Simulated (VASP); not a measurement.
# SnS2 (Berndtite-2T) (P-3m1) in VASP: a series of runs

Runs on SnS2 (Berndtite-2T). Level: PBE. Tasks: single point.

Program: VASP 6.6.1. These are calculated values, not measurements. Logs are shortened: lines on timing, memory, paths and dates and some standing lists are left out, and cuts for length are marked.

## 1. The structure

Symmetry: P-3m1, No. 164, trigonal system. The conventional cell has a = 3.639 Å, b = 3.639 Å, c = 5.868 Å, α = 90.00°, β = 90.00°, γ = 120.00°. Around Sn (site symmetry -3m) lie 6 S at 2.56 Å. S (site symmetry 3m) has 3 Sn at 2.56 Å as nearest neighbours.

## 2. Single point, PBE, spin-orbit coupling, no magnetisation

INCAR reads:

```
SYSTEM = SnS2
ALGO     = Normal         ! electronic algorithm
EDIFF    = 1E-7           ! SCF threshold, eV
ENCUT    = 460            ! plane-wave cutoff, eV
GGA      = PE             ! functional
GGA_COMPAT= .FALSE.      
ISIF     = 2              ! what is computed and relaxed
ISMEAR   = 0              ! smearing method
LASPH    = .TRUE.         ! aspherical terms in the spheres
LCHARG   = .FALSE.        ! write CHGCAR
LORBIT   = 11             ! projections on sites
LREAL    = .FALSE.        ! projectors in reciprocal space
LSORBIT  = .TRUE.         ! spin-orbit coupling
LWAVE    = .FALSE.        ! write WAVECAR
MAGMOM   = 0 0 0 0 0 0 0 0 0 ! initial moments
NBANDS   = 42             ! bands
NELM     = 100            ! most SCF steps
PREC     = Accurate       ! precision mode
SIGMA    = 0.02           ! smearing width, eV
```

KPOINTS reads:

```
k-points
0
G
  5 5 3
  0 0 0
```

POSCAR reads:

```
SnS2
1.0
    3.6390000000      0.0000000000      0.0000000000
   -1.8195000000      3.1514664444      0.0000000000
    0.0000000000      0.0000000000      5.8680000000
Sn S
1 2
Direct
    0.0000000000      0.0000000000      0.0000000000
    0.6666666667      0.3333333333      0.7500000000
    0.3333333333      0.6666666667      0.2500000000
```

Potentials or basis: VASP PAW PBE potentials, release 64 (Sn_d, S).

Command:

```console
$ cat potpaw_PBE.64/Sn_d/POTCAR potpaw_PBE.64/S/POTCAR > POTCAR
$ mpirun -np 1 vasp_ncl > vasp.out
```

OUTCAR:

```text
SYSTEM = SnS2
   EDIFF = 1E-7
   ENCUT = 460
   GGA = PE
   ISIF = 2
   ISMEAR = 0
   LASPH = .TRUE.
   LORBIT = 11
   LREAL = .FALSE.
   LSORBIT = .TRUE.
   NELM = 100
   PREC = Accurate

 Found     12 irreducible k-points:

 Following reciprocal coordinates:
            Coordinates               Weight
  0.000000  0.000000  0.000000      1.000000
  0.200000  0.000000  0.000000      6.000000
  0.400000  0.000000  0.000000      6.000000
  0.200000  0.200000  0.000000      6.000000
  0.400000  0.200000  0.000000      6.000000
  0.000000  0.000000  0.333333      2.000000
   k-points           NKPTS =     12   k-points in BZ     NKDIM =     12   number of bands    NBANDS=     42
   number of dos      NEDOS =    301   number of ions     NIONS =      3
   total plane-waves  NPLWV =  32928
   dimension x,y,z NGX =    28 NGY =   28 NGZ =   42
   dimension x,y,z NGXF=    56 NGYF=   56 NGZF=   84
   ions per type =               1   2
   NGX,Y,Z   is equivalent  to a cutoff of  12.79, 12.79, 11.90 a.u.
   NGXF,Y,Z  is equivalent  to a cutoff of  25.58, 25.58, 23.80 a.u.
 SYSTEM =  SnS2
   PREC   = accura    normal or accurate (medium, high low for compatibility)
   ISTART =      0    job   : 0-new  1-cont  2-samecut
   ICHARG =      2    charge: 1-file 2-atom 10-const
   ISPIN  =      1    spin polarized calculation?
   LNONCOLLINEAR =      T non collinear calculations
   LSORBIT =      T    spin-orbit coupling
   LASPH  =      T    aspherical Exc in radial PAW
   ENCUT  =  460.0 eV  33.81 Ry    5.81 a.u.   6.36  6.36 10.26*2*pi/ulx,y,z
   NELM   =    100;   NELMIN=  2; NELMDL= -5     # of ELM steps
   EDIFF  = 0.1E-06   stopping-criterion for ELM
   LREAL  =      F    real-space projection
   EDIFFG = 0.1E-05   stopping-criterion for IOM
   NSW    =      0    number of steps for IOM
   IBRION =     -1    ionic relax: 0-MD 1-quasi-New 2-CG
   NFREE  =      0    steps in history (QN), initial steepest desc. (CG)
   ISIF   =      2    stress and relaxation
   ISYM   =      2    0-nonsym 1-usesym 2-fastsym
   POTIM  = 0.5000    time-step for ionic-motion
   TEBEG  =    0.0;   TEEND  =   0.0 temperature during run
   PSTRESS=    0.0 pullay stress
   NELECT =      26.0000    total number of electrons
   NUPDOWN=      -1.0000    fix difference up-down
   EMIN   =  10.00;   EMAX   =-10.00  energy-range for DOS
   EFERMI =   0.00;   METHOD = LEGACY
   ISMEAR =     0;   SIGMA  =   0.02  broadening in eV -4-tet -1-fermi 0-gaus
   EFERMI_NEDOS =   21; number of points for ismear=-14 and -15
   IALGO  =     38    algorithm
   IMIX   =      4    mixing-type and parameters
     AMIX     =   0.40;   BMIX     =  1.00
     AMIX_MAG =   1.60;   BMIX_MAG =  1.00
  volume/ion in A,a.u.               =      22.43       151.38
  Fermi-wavevector in a.u.,A,eV,Ry     =   1.192352  2.253218 19.343434  1.421702
  Thomas-Fermi vector in A             =   2.328392
   LORBIT       =     11    0 simple, 1 ext, 2 COOP (PROOUT), +10 PAW based schemes
   GGA     = PE    functional components
   LHFCALC =     F    Hartree Fock is set to
   AEXX    =    0.0000 exact exchange contribution
   IVDW    =     0    specifies the selected vdW correction
   LEPSILON=     F    determine dielectric tensor
   LRPA    =     F    only Hartree local field effects (RPA)
 Gauss-broadening in eV      SIGMA  =   0.02
  energy-cutoff  :      460.00
  volume of cell :       67.30
 maximum number of plane-waves:      3034
 NGX is ok and might be reduce to    28
   NGX = 13   NGY = 13   NGZ = 21

 number of electron      26.0000001 magnetization      -0.0000000      0.0000000      0.0000000

 number of electron      26.0000001 magnetization       0.0000000      0.0000000      0.0000000

 number of electron      26.0000001 magnetization       0.0000000     -0.0000000     -0.0000000

 number of electron      26.0000001 magnetization      -0.0000000     -0.0000000     -0.0000000

 Free energy of the ion-electron system (eV)
  ---------------------------------------------------
  ext. energy  EPLUGINS =         0.00000000
  ---------------------------------------------------
  free energy    TOTEN  =       -13.16189583 eV

  energy without entropy =      -13.16189583  energy(sigma->0) =      -13.16189583

 E-fermi :   4.9796     XC(G=0):  -9.6575

 val. band max:        4.8084867083   @ k =   0.0000   0.0000   0.0000
 cond. band min:       6.2804435525   @ k =   0.0000   0.4000   0.3333
 fundamental gap:      1.4719568442
 Fermi energy:         4.9795647652

 k-point     1 :       0.0000    0.0000    0.0000
  band No.  band energies     occupation
      1     -16.7357      1.00000
      2     -16.7357      1.00000
      3     -16.7081      1.00000
      4     -16.7081      1.00000
      5     -15.7234      1.00000
      6     -15.7234      1.00000
[... 30 lines left out ...]
     37      14.3528      0.00000
     38      14.3528      0.00000

 k-point     2 :       0.2000    0.0000    0.0000
  band No.  band energies     occupation
      1     -16.7329      1.00000
      2     -16.7329      1.00000
      3     -16.7102      1.00000
      4     -16.7102      1.00000
      5     -15.7215      1.00000
      6     -15.7215      1.00000
[... 30 lines left out ...]
     37      13.6184      0.00000
     38      13.6184      0.00000

 k-point     3 :       0.4000    0.0000    0.0000
  band No.  band energies     occupation
      1     -16.7362      1.00000
      2     -16.7362      1.00000
      3     -16.7091      1.00000
      4     -16.7091      1.00000
      5     -15.7362      1.00000
      6     -15.7362      1.00000
[... 30 lines left out ...]
     37      14.8370      0.00000
     38      14.8370      0.00000

 k-point     4 :       0.2000    0.2000    0.0000
  band No.  band energies     occupation
      1     -16.7311      1.00000
      2     -16.7311      1.00000
      3     -16.7122      1.00000
      4     -16.7122      1.00000
      5     -15.7267      1.00000
      6     -15.7267      1.00000
[... 30 lines left out ...]
     37      12.2018      0.00000
     38      12.2018      0.00000

 k-point     5 :       0.4000    0.2000    0.0000
  band No.  band energies     occupation
      1     -16.7301      1.00000
      2     -16.7301      1.00000
      3     -16.7136      1.00000
      4     -16.7136      1.00000
      5     -15.7281      1.00000
      6     -15.7281      1.00000
[... 30 lines left out ...]
     37      14.2395      0.00000
     38      14.2395      0.00000

 k-point     6 :       0.0000    0.0000    0.3333
  band No.  band energies     occupation
      1     -16.7357      1.00000
      2     -16.7357      1.00000
      3     -16.7081      1.00000
      4     -16.7081      1.00000
      5     -15.7234      1.00000
      6     -15.7234      1.00000
[... 30 lines left out ...]
     37      13.9021      0.00000
     38      13.9021      0.00000

 [... further k-points ...]

 [bands above 38 left out]

------------------------ aborting loop because EDIFF is reached ----------------------------------------

  FORCE on cell =-STRESS in cart. coord.  units (eV):
  Direction    XX          YY          ZZ          XY          YZ          ZX
  --------------------------------------------------------------------------------------
  -------------------------------------------------------------------------------------
  Total        1.8654244      1.8654244      1.6211665      0.0000000      0.0000000      0.0000000
  in kB       44.4123136     44.4123136     38.5969834      0.0000000      0.0000000      0.0000000
  external PRESSURE =      42.4738702 kB  Pullay stress =       0.0000000 kB

 VOLUME and BASIS-vectors are now :
 -----------------------------------------------------------------------------
  energy-cutoff  :      460.00
  volume of cell :       67.30
      direct lattice vectors                 reciprocal lattice vectors
     3.639000000  0.000000000  0.000000000     0.274800769  0.158656298  0.000000000
    -1.819500000  3.151466444  0.000000000     0.000000000  0.317312596  0.000000000
     0.000000000  0.000000000  5.868000000     0.000000000  0.000000000  0.170415815

 POSITION                                       TOTAL-FORCE (eV/Angst)
 -----------------------------------------------------------------------------------
      0.00000      0.00000      0.00000        -0.000000      0.000000      0.000000
      1.81950      1.05049      4.40100         0.000000      0.000000     -0.214214
     -0.00000      2.10098      1.46700        -0.000000     -0.000000      0.214214
 -----------------------------------------------------------------------------------
    total drift:                               -0.000000     -0.000000     -0.000000

  FREE ENERGIE OF THE ION-ELECTRON SYSTEM (eV)
  ---------------------------------------------------
  free  energy   TOTEN  =       -13.1618958293 eV

  energy  without entropy=      -13.1618958293  energy(sigma->0) =      -13.16189583

 Spin-Orbit-Coupling matrix elements

 Ion:    1  E_soc:     -0.0864118
 l=   1
     0.0000000    -0.0083981    -0.0084616
    -0.0083981     0.0000000    -0.0083981
    -0.0084616    -0.0083981     0.0000000
 l=   2
     0.0000000    -0.0011911     0.0000000    -0.0011911    -0.0048121
    -0.0011911     0.0000000    -0.0035966    -0.0011785    -0.0011911
     0.0000000    -0.0035966     0.0000000    -0.0035966     0.0000000
    -0.0011911    -0.0011785    -0.0035966     0.0000000    -0.0011911
    -0.0048121    -0.0011911     0.0000000    -0.0011911     0.0000000
 l=   3
     0.0000000     0.0000000     0.0000000     0.0000000     0.0000000     0.0000000     0.0000000
     0.0000000     0.0000000     0.0000000     0.0000000     0.0000000     0.0000000     0.0000000
     0.0000000     0.0000000     0.0000000     0.0000000     0.0000000     0.0000000     0.0000000
     0.0000000     0.0000000     0.0000000     0.0000000     0.0000000     0.0000000     0.0000000
     0.0000000     0.0000000     0.0000000     0.0000000     0.0000000     0.0000000     0.0000000
     0.0000000     0.0000000     0.0000000     0.0000000     0.0000000     0.0000000     0.0000000
     0.0000000     0.0000000     0.0000000     0.0000000     0.0000000     0.0000000     0.0000000

 Ion:    2  E_soc:     -0.0021548
 l=   1
     0.0000000    -0.0003591    -0.0003592
    -0.0003591     0.0000000    -0.0003591
    -0.0003592    -0.0003591     0.0000000
 l=   2
     0.0000000     0.0000000     0.0000000     0.0000000     0.0000000
     0.0000000     0.0000000     0.0000000     0.0000000     0.0000000
     0.0000000     0.0000000     0.0000000     0.0000000     0.0000000
     0.0000000     0.0000000     0.0000000     0.0000000     0.0000000
     0.0000000     0.0000000     0.0000000     0.0000000     0.0000000
 l=   3
     0.0000000     0.0000000     0.0000000     0.0000000     0.0000000     0.0000000     0.0000000
     0.0000000     0.0000000     0.0000000     0.0000000     0.0000000     0.0000000     0.0000000
     0.0000000     0.0000000     0.0000000     0.0000000     0.0000000     0.0000000     0.0000000
     0.0000000     0.0000000     0.0000000     0.0000000     0.0000000     0.0000000     0.0000000
     0.0000000     0.0000000     0.0000000     0.0000000     0.0000000     0.0000000     0.0000000
     0.0000000     0.0000000     0.0000000     0.0000000     0.0000000     0.0000000     0.0000000
     0.0000000     0.0000000     0.0000000     0.0000000     0.0000000     0.0000000     0.0000000

 Ion:    3  E_soc:     -0.0021548
 l=   1
     0.0000000    -0.0003591    -0.0003592
    -0.0003591     0.0000000    -0.0003591
    -0.0003592    -0.0003591     0.0000000
 l=   2
     0.0000000     0.0000000     0.0000000     0.0000000     0.0000000
     0.0000000     0.0000000     0.0000000     0.0000000     0.0000000
     0.0000000     0.0000000     0.0000000     0.0000000     0.0000000
     0.0000000     0.0000000     0.0000000     0.0000000     0.0000000
     0.0000000     0.0000000     0.0000000     0.0000000     0.0000000
 l=   3
     0.0000000     0.0000000     0.0000000     0.0000000     0.0000000     0.0000000     0.0000000
     0.0000000     0.0000000     0.0000000     0.0000000     0.0000000     0.0000000     0.0000000
     0.0000000     0.0000000     0.0000000     0.0000000     0.0000000     0.0000000     0.0000000
     0.0000000     0.0000000     0.0000000     0.0000000     0.0000000     0.0000000     0.0000000
     0.0000000     0.0000000     0.0000000     0.0000000     0.0000000     0.0000000     0.0000000
     0.0000000     0.0000000     0.0000000     0.0000000     0.0000000     0.0000000     0.0000000
     0.0000000     0.0000000     0.0000000     0.0000000     0.0000000     0.0000000     0.0000000

 total charge

# of ion       s       p       d       tot
------------------------------------------
    1        1.016   1.058  10.153  12.227
    2        1.365   2.348   0.000   3.713
    3        1.365   2.348   0.000   3.713
--------------------------------------------------
tot          3.746   5.754  10.153  19.652

 magnetization (x)

# of ion       s       p       d       tot
------------------------------------------
    1       -0.000   0.000   0.000  -0.000
    2        0.000   0.000   0.000   0.000
    3        0.000   0.000   0.000   0.000
--------------------------------------------------
tot          0.000   0.000   0.000   0.000

 magnetization (y)

# of ion       s       p       d       tot
------------------------------------------
    1        0.000  -0.000   0.000  -0.000
    2        0.000   0.000   0.000   0.000
    3        0.000   0.000   0.000   0.000
--------------------------------------------------
tot          0.000   0.000   0.000   0.000

 magnetization (z)

# of ion       s       p       d       tot
------------------------------------------
    1        0.000   0.000   0.000   0.000
    2        0.000   0.000   0.000   0.000
    3        0.000   0.000   0.000   0.000
--------------------------------------------------
tot          0.000   0.000   0.000   0.000
```

It took 45 s on 1 thread of AMD EPYC 9R45 (Zen 5), shared host; peak memory 0.28 GiB.

These settings aren't checked as converged: the numbers below hold their error.

What came out:

```
Free energy                                           : -13.1619 eV
Pressure                                              : 4.2 GPa
Largest force                                         : 0.214 eV/Å
Valence electrons inside the program's atomic spheres : Sn 12.23; S 3.71
```

Caveat: the k mesh is coarse (spacing up to 0.40 Å⁻¹), so the values aren't converged; this functional lacks dispersion, which binds the layers, so the pressure and a relaxed spacing across them are unreliable.

## 3. Single point, PBE, spin-orbit coupling, no magnetisation

Changes to INCAR since step 2:

```diff
@@ -3,3 +3,3 @@
 EDIFF    = 1E-7           ! SCF threshold, eV
-ENCUT    = 460            ! plane-wave cutoff, eV
+ENCUT    = 340            ! plane-wave cutoff, eV
 GGA      = PE             ! functional
```

KPOINTS reads:

```
k-points
0
G
  6 6 4
  0 0 0
```

POSCAR is that of step 2.

Potentials or basis: VASP PAW PBE potentials, release 64 (Sn_d, S).

Command:

```console
$ cat potpaw_PBE.64/Sn_d/POTCAR potpaw_PBE.64/S/POTCAR > POTCAR
$ mpirun -np 1 vasp_ncl > vasp.out
```

Run time: 55 s. Hardware: 1 thread of AMD EPYC 9R45 (Zen 5), shared host; peak memory 0.23 GiB.

The run converged, but some of its settings lie outside the range that counts as converged, so its numbers aren't taken as properties of the crystal.

What came out:

| Property | Result |
| --- | --- |
| Free energy | -13.1751 eV |
| Pressure | 4.0 GPa |
| Largest force | 0.238 eV/Å |
| Valence electrons inside the program's atomic spheres | Sn 12.23; S 3.71 |

Caveat: this functional lacks dispersion, which binds the layers, so the pressure and a relaxed spacing across them are unreliable.

## 4. For comparison

An earlier run on the cell as given: functional PBEsol; potentials or basis VASP PAW PBE potentials, release 64 (Sn_d, S); cutoff 520 eV; k mesh 8 × 8 × 5; occupations fermi-dirac, width 0.05 eV; no spin polarisation.

* Pressure: 1.1 GPa
* Largest force: 0.099 eV/Å
* Band gap on the k mesh: 1.39 eV, indirect (least direct gap 1.87 eV)
